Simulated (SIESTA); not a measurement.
Set up this calculation in SIESTA 5.4.2, as the native input.

```yaml
Task: single point
Functional: PBEsol
Potentials_or_basis: PseudoDojo 0.4 standard (PBEsol files)
Basis: DZP (energy shift 0.003 Ry; two zetas on semicore shells)
Grid_cutoff: 800 Ry
Energy_shift: 0.003 Ry
k_mesh: 10 × 10 × 10
Occupations: fermi-dirac, width 0.05 eV
Spin: no spin polarisation
```

LuN:

```
Lu N
1.0
     0.00000    2.38300    2.38300
     2.38300    0.00000    2.38300
     2.38300    2.38300    0.00000
Lu N
1 1
Direct
  0.00000 0.00000 0.00000
  0.50000 0.50000 0.50000
```

The input as run:

LuN.fdf

```
SystemName                      LuN
SystemLabel                     LuN
NumberOfSpecies                 2
NumberOfAtoms                   2
%block ChemicalSpeciesLabel
  1  71 Lu
  2   7 N
%endblock ChemicalSpeciesLabel

LatticeConstant                 1.0 Ang
%block LatticeVectors
     0.0000000000     2.3830000000     2.3830000000
     2.3830000000     0.0000000000     2.3830000000
     2.3830000000     2.3830000000     0.0000000000
%endblock LatticeVectors
AtomicCoordinatesFormat         Fractional
%block AtomicCoordinatesAndAtomicSpecies
     0.0000000000     0.0000000000     0.0000000000  1  Lu
     0.5000000000     0.5000000000     0.5000000000  2  N
%endblock AtomicCoordinatesAndAtomicSpecies

%block kgrid.MonkhorstPack
   10   0   0  0.0
    0  10   0  0.0
    0   0  10  0.0
%endblock kgrid.MonkhorstPack
XC.Functional                   GGA
XC.Authors                      PBEsol
PAO.BasisSize                   DZP
PAO.EnergyShift                 0.003 Ry
Mesh.Cutoff                     800 Ry
OccupationFunction              FD
ElectronicTemperature           0.05 eV
MaxSCFIterations                120
SCF.MustConverge                false
SCF.Mixer.Method                Pulay
SCF.Mixer.Weight                0.25
SCF.Mixer.History               8
SCF.DM.Tolerance                5.0e-05
SCF.H.Tolerance                 1.0e-03 eV
WriteForces                     true
Charge.Mulliken                 end
Charge.Hirshfeld                end
Charge.Voronoi                  end
SaveRho                         true
SaveElectrostaticPotential      true
%block PAO.Basis
  Lu 6
  n=5 0 2
    3.346 0.000
  n=6 0 2
    8.808 0.000
  n=5 1 2
    4.089 0.000
  n=6 1 1
    8.808
  n=5 2 2
    8.933 0.000
  n=4 3 2
    3.490 0.000
%endblock PAO.Basis
```

Potentials or basis: PseudoDojo 0.4 standard (PBEsol files), DZP (energy shift 0.003 Ry; two zetas on semicore shells).

Command:

```bash
$ siesta LuN.fdf > LuN.out 2>&1
```

Results of the run:

```json
{
 "Pressure": "-7.2 GPa",
 "Band gap on the k mesh": "none (metal or under the smearing width)",
 "Hirshfeld charges": "Lu +0.36; N -0.36 e",
 "Voronoi charges": "Lu +0.47; N -0.47 e"
}
```

Caveat: Mulliken charges of long-ranged orbitals can have an unphysical sign; the basis of atomic orbitals isn't converged, which shifts pressures, moduli and gaps.

Wall time 3.7 min on 1 thread of AMD EPYC 7R43 64-Core Processor (Zen 3), with other jobs on the host, peak memory 0.34 GiB.
